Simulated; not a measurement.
**Strain response of Na₂Te**

All numbers below come from an electronic-structure code, DFT PBEsol, scalar-relativistic, plane waves, PAW. Run with 420 eV cutoff, 6×6×4 k-mesh, Gaussian smearing of 0.02 eV, no spin polarisation.

Reference structure (relaxed):

```
CELL_PARAMETERS angstrom
3.62276 3.62276 0.00000
-3.62276 3.62276 0.00000
0.00000 0.00000 7.24551
ATOMIC_POSITIONS crystal
Na 0.00000 0.50000 0.75000
Na 0.50000 0.00000 0.75000
Na 0.50000 0.00000 0.25000
Na 0.00000 0.50000 0.25000
Te 0.00000 0.00000 0.00000
Te 0.50000 0.50000 0.50000
```

Deformation: all cell vectors scaled alike, the atoms relaxed, all within the symmetry that the strain leaves. Energies are extrapolated to zero smearing. Stress is positive in compression, on the Cartesian axes of the cell above. Gaps are Kohn–Sham gaps over the whole zone.

Spin-orbit coupling is left out, which matters for the bands and energies of heavy elements.

```tsv
strain (%)	ΔE (meV/atom)	a (Å)	b (Å)	c (Å)	σxx (GPa)	σyy (GPa)	σzz (GPa)	gap (eV)
-4.5	42.8	4.893	4.893	6.919	3.78	3.78	3.78	2.41
-3.0	18.2	4.970	4.970	7.028	2.27	2.27	2.26	2.27
-1.5	4.4	5.046	5.046	7.137	1.02	1.02	1.02	2.14
+0.0	0.0	5.123	5.123	7.246	0.01	0.01	0.01	2.02
+1.5	3.8	5.200	5.200	7.354	-0.81	-0.81	-0.81	1.91
+3.0	14.5	5.277	5.277	7.463	-1.47	-1.47	-1.47	1.80
+4.5	31.3	5.354	5.354	7.572	-2.00	-2.00	-2.01	1.71
```

Timing: 14 of the runs behind this (inputs of 6 atoms) took 10 to 57 s of wall time each (median 27 s), on one thread of Arm Neoverse V1 or Intel Xeon Platinum 8175M (Skylake/Cascade Lake). Launch command: `dft run input.yaml --threads 1 --pin off --max-ram 2560MiB --backend cpu --events-out ev --progress --plain --runs-dir out`. The hosts were shared, so the times are rough. The program was a development build.
